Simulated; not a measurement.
Input for the program (plane-wave DFT, PAW):

```yaml
crystal:
  lattice:
    - [0.0, 3.6121643377, 3.6121643377]
    - [3.6121643377, 0.0, 3.6121643377]
    - [3.6121643377, 3.6121643377, 0.0]
  atoms:
    - { symbol: Na, position: [0.0, 0.0, 0.0] }
    - { symbol: Na, position: [0.25, 0.25, 0.25] }
    - { symbol: Tl, position: [0.5, 0.5, 0.5] }
    - { symbol: Tl, position: [0.75, 0.75, 0.75] }
basis:
  ecutwfc: 420
kpoints:
  mp_grid: { grid: [10, 10, 10] }
hamiltonian:
  xc: pbesol
scf:
  occupations: { method: gaussian, width: 0.1 }
output:
  forces: true
  stress: true
  eigenvalues: true
```

Run as
```bash
dft run input.yaml --threads 1 --pin off --max-ram 1331MiB --backend cpu --events-out ev --progress --plain --runs-dir out
```

These are results of DFT PBEsol, scalar-relativistic, plane waves, PAW, not measurements.

Abridged output (iterations and final results):

```
SCF iter   1: F=—  HF=-25543.538734 eV  |F-HF|=—  |Δ(HF+E_count)|=         —  Δρ=2.80e-3  dr2=5.23e-3  ethr=1.77e-3  ⟨swp⟩=5.7  Hψ=5139  notcnv=0
SCF iter   2: F=—  HF=-25543.532432 eV  |F-HF|=—  |Δ(HF+E_count)|=   6.30e-3  Δρ=1.06e-3  dr2=9.68e-4  ethr=1.19e-5  ⟨swp⟩=2.0  Hψ=2467  notcnv=0
SCF iter   3: F=—  HF=-25543.532121 eV  |F-HF|=—  |Δ(HF+E_count)|=   3.12e-4  Δρ=2.63e-4  dr2=8.14e-5  ethr=2.20e-6  ⟨swp⟩=2.1  Hψ=2004  notcnv=0
SCF iter   4: F=—  HF=-25543.532133 eV  |F-HF|=—  |Δ(HF+E_count)|=   1.20e-5  Δρ=1.82e-4  dr2=1.58e-5  ethr=1.85e-7  ⟨swp⟩=2.0  Hψ=2277  notcnv=0
SCF iter   5: F=—  HF=-25543.532122 eV  |F-HF|=—  |Δ(HF+E_count)|=   1.13e-5  Δρ=6.02e-5  dr2=3.47e-6  ethr=3.60e-8  ⟨swp⟩=2.0  Hψ=1623  notcnv=0
SCF iter   6: F=—  HF=-25543.532121 eV  |F-HF|=—  |Δ(HF+E_count)|=   9.25e-7  Δρ=4.90e-5  dr2=1.26e-6  ethr=7.88e-9  ⟨swp⟩=2.0  Hψ=2278  notcnv=0
SCF iter   7: F=—  HF=-25543.532120 eV  |F-HF|=—  |Δ(HF+E_count)|=   8.81e-7  Δρ=1.04e-5  dr2=1.04e-7  ethr=2.86e-9  ⟨swp⟩=2.0  Hψ=1712  notcnv=0
SCF iter   8: F=-25543.532120 eV  HF=-25543.532120 eV  |F-HF|=1.49e-9  |Δ(HF+E_count)|=   5.81e-8  Δρ=1.48e-6  dr2=2.53e-9  ethr=2.27e-10  ⟨swp⟩=5.6  Hψ=4296  notcnv=0
SCF 1 converged in 8 iterations: F = -25543.532120 eV  dr2 = 2.53e-9
SCF converged after 8 iterations
Free energy (F): -25543.532120 eV
Harris-Foulkes:  -25543.532120 eV  (|F-HF|=1.49e-9)
Internal energy: -25543.527883 eV  (E = F + TS)
E sigma→0 (E₀):  -25543.530001 eV
Entropy (-TS):   -0.004237 eV (-1.059 meV/atom)
Fermi energy:    8.823639 eV
--- Per-component energies (eV) ---
  E_band       = -392.983548
  E_kinetic    = 913.462089
  E_local      = -4199.686879  (includes V_loc(G=0)·N_el)
  E_nonlocal   = 869.355751
  E_hartree    = 1519.096354
  E_xc         = -535.356350
  E_vxc        = -385.542014  (∫ρ·V_xc dr)
  E_paw        = -20544.024129  (= ΣΔE_a)
  E_vpaw       = -628.762266  (= ΣTr[D̂ρ^β])
  E_aug_tail   = -0.000041  (compensation charges beyond the density's cutoff)
  E_ewald      = -3566.560594
  E_core_change = 0.185918  (= ΣΔE_core)
  E_smearing   = -0.004237  (= −TS)
--- Forces (eV/Å), atoms counted from 1 ---
  atom   1  Na     0.00000000     0.00000000     0.00000000
  atom   2  Na     0.00000000     0.00000000     0.00000000
  atom   3  Tl     0.00000000     0.00000000     0.00000000
  atom   4  Tl     0.00000000     0.00000000     0.00000000
--- Stress (GPa, compression-positive) ---
        3.091159       0.000000       0.000000
        0.000000       3.091159       0.000000
        0.000000       0.000000       3.091159
  P = ⅓ Tr σ = 3.0912 GPa (30.912 kbar)
--- Band table (eV; the first three rows and the last of 47) ---
  k-point 0: bands = ["-44.0334", "-44.0193", "-16.1502", "-16.1502", "-16.1502", "-16.0965", "-16.0965", "-16.0965", "-3.2797", "-3.2797", "-3.2797", "-3.2442", "-3.2442", "-2.7830", "-2.7830", "-2.7830", "-2.6924", "-2.6924", "-0.7421", "6.3593", "9.6072", "9.6072", "9.6072", "10.5067", "10.5067", "10.5067", "11.3646"]
  k-point 1: bands = ["-44.0331", "-44.0196", "-16.1509", "-16.1509", "-16.1503", "-16.0966", "-16.0958", "-16.0958", "-3.2990", "-3.2990", "-3.2798", "-3.2191", "-3.2191", "-2.7920", "-2.7920", "-2.7914", "-2.6857", "-2.6857", "-0.6523", "6.0181", "9.0262", "9.3240", "9.3240", "10.8182", "10.8235", "10.8235", "12.2455"]
  k-point 2: bands = ["-44.0324", "-44.0203", "-16.1528", "-16.1528", "-16.1507", "-16.0970", "-16.0940", "-16.0940", "-3.3193", "-3.3193", "-3.2799", "-3.1851", "-3.1851", "-2.8134", "-2.8080", "-2.8080", "-2.6743", "-2.6743", "-0.3893", "5.1783", "8.3556", "8.9004", "8.9004", "11.2334", "11.2334", "11.5727", "13.0196"]
  k-point 46: bands = ["-44.0263", "-44.0263", "-16.1645", "-16.1645", "-16.1241", "-16.1241", "-16.0834", "-16.0834", "-3.3874", "-3.3874", "-3.1464", "-3.1464", "-2.9869", "-2.9869", "-2.9138", "-2.9138", "-2.6008", "-2.6008", "1.9800", "1.9800", "6.2217", "6.2217", "10.5229", "10.5229", "12.4199", "12.4199", "16.1411"]
```

Self-consistency was reached.

Spin–orbit coupling is left out, which can shift energies with elements as heavy as these.

The PBEsol single point behind this (4 atoms in its input) needed 16 s on one thread (processor not recorded). The program was a development build.
